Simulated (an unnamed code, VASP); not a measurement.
## Al2Cu: VASP and the unnamed code over several settings

```xyz
3
Lattice="-2.0571 2.0571 2.8886 2.0571 -2.0571 2.8886 2.0571 2.0571 -2.8886" Properties=species:S:1:pos:R:3 pbc="T T T"
Cu    0.0000    0.0000    2.8886
Al    2.0571    0.0000    1.4443
Al    0.0000    2.0571    1.4443
```

The cell comes from a database or a generator and needn't be the stable form of this composition.

Single points on this cell with VASP 6.6.1 and the unnamed code. Each row is one pair of runs. Alike in all rows: spin: off; k mesh: 9 × 9 × 9; smearing: fermi-dirac, width 0.05 eV.

```csv
level,"VASP's potentials, cutoff","unnamed code's potentials, cutoff","gap on the k mesh at the Fermi level (eV), VASP","gap on the k mesh at the Fermi level (eV), the unnamed code","pressure (GPa), VASP","pressure (GPa), the unnamed code","largest component of the traceless stress (GPa), VASP","largest component of the traceless stress (GPa), the unnamed code"
r2SCAN,"VASP PAW PBE potentials, release 64 (Cu, Al), 520 eV","unnamed-code PAW, 500 eV",none,none,-3.6,-3.6,0.10,0.11
PBE,"VASP PAW PBE potentials, release 64 (Cu, Al), 520 eV","unnamed-code PAW, 420 eV",none,?,-0.9,?,0.09,?
LDA,"VASP PAW LDA potentials, release 64 (Cu, Al), 520 eV","unnamed-code PAW, 420 eV",none,none,-6.3,-6.6,0.11,0.11
```

Fill in what the unnamed code gave in row 2.

gap on the k mesh at the Fermi level (eV): none; pressure (GPa): -1.0; largest component of the traceless stress (GPa): 0.10.

A gap of «none» marks a metal or a gap that the smearing closes.

Caveats: the PAW data sets were made with another functional, which shifts forces and pressure a little (VASP); the PAW data sets come from PBE, with cores solved anew for the run's functional, which leaves a small shift of forces and pressure (unnamed code).

Wall times: PBE single point in the unnamed code, 1.4 s on 2 threads; LDA single point in the unnamed code, 1.9 s on 2 threads; r2SCAN single point in the unnamed code, 5.8 s on 2 threads. They ran on various AMD EPYC, Arm Neoverse and Intel Xeon processors. The hosts were shared, and the unnamed code was a development build.
